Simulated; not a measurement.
Method: DFT r2SCAN, scalar-relativistic, plane waves, PAW.

Cutoff 500 eV; k points 9×9×9 on the computed 4-atom cell (Γ-centred); Gaussian smearing, width 0.02 eV; no spin polarisation.

Structure with the computed forces (eV/Å) in the last three columns:

```xyz
4
Lattice="1.8372 1.0607 6.0167 -1.8372 1.0607 6.0167 0.0000 -2.1214 6.0167" Properties=species:S:1:pos:R:3:forces:R:3 pbc="T T T" pressure_GPa=8.69
Ba    0.0000    0.0000    0.0000    0.0000    0.0000    0.0000
Sr    0.0000    0.0000    9.0251    0.0000    0.0000    0.0000
O     0.0000    0.0000   13.6369    0.0000    0.0000    0.0650
O     0.0000    0.0000    4.4132    0.0000    0.0000   -0.0650
```

Stress tensor (GPa, compression positive):

```
8.49 0.00 0.00
0.00 8.49 0.00
0.00 0.00 9.09
```

The r2SCAN single point behind this (4 atoms in its input) took 35 s of wall time on one thread (processor not recorded). The program was a development build.
